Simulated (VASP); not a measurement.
**BP in VASP: the effect of exact exchange**

The system is BP.

```
CELL_PARAMETERS angstrom
3.18832 0.00000 0.00000
-1.59416 2.76116 0.00000
0.00000 0.00000 5.29007
ATOMIC_POSITIONS crystal
P 0.33333 0.66667 0.37459
P 0.66667 0.33333 0.87459
B 0.33333 0.66667 0.00041
B 0.66667 0.33333 0.50041
```

Measurements of this composition are mostly on another form, of space group No. 216.

Alike in all runs:

```yaml
Program: VASP 6.6.1
Task: single point
Functional: PBE0(alpha)
Potentials_or_basis: VASP PAW PBE potentials, release 64 (P, B)
Cutoff: 520 eV
k_mesh: 5 × 5 × 3
Occupations: fermi-dirac, width 0.05 eV
Spin: no spin polarisation
```

```tsv
exact exchange	gap on the mesh (eV)	pressure (GPa)
0.05	1.61	1.0
0.1	1.91	0.4
0.15	2.20	-0.3
0.2	2.50	-0.9
0.25	2.80	-1.5
0.3	3.11	-2.1
0.4	?	?
0.5	4.35	-4.4
```

Question: What does the run with exact exchange 0.4 give?

Answer: gap on the mesh 3.72 eV; pressure -3.3 GPa.

Worked out: A straight line through the other rows of the gap on the mesh, of slope 6.09 eV per unit of exact exchange, gives 3.73 eV, against the run's 3.72. A straight line through the other rows of the pressure, of slope -12 GPa per unit of exact exchange, gives -3.3 GPa, against the run's -3.3.

Caveats: all runs use coarse meshes; the PAW data sets were made with another functional, which shifts forces and pressure a little; an odd mesh through Γ misses points on the zone boundary, where band edges often lie.

Cost: 8 timed runs behind this (PBE0(alpha) single point; inputs of 4 atoms) took 2.9 to 4.4 min of wall time each (median 3.8 min), on one MPI rank of Intel Xeon Platinum 8375C (Ice Lake). Launch command: `mpirun -np 1 vasp_std > vasp.out`. The hosts were shared, so the times are rough.
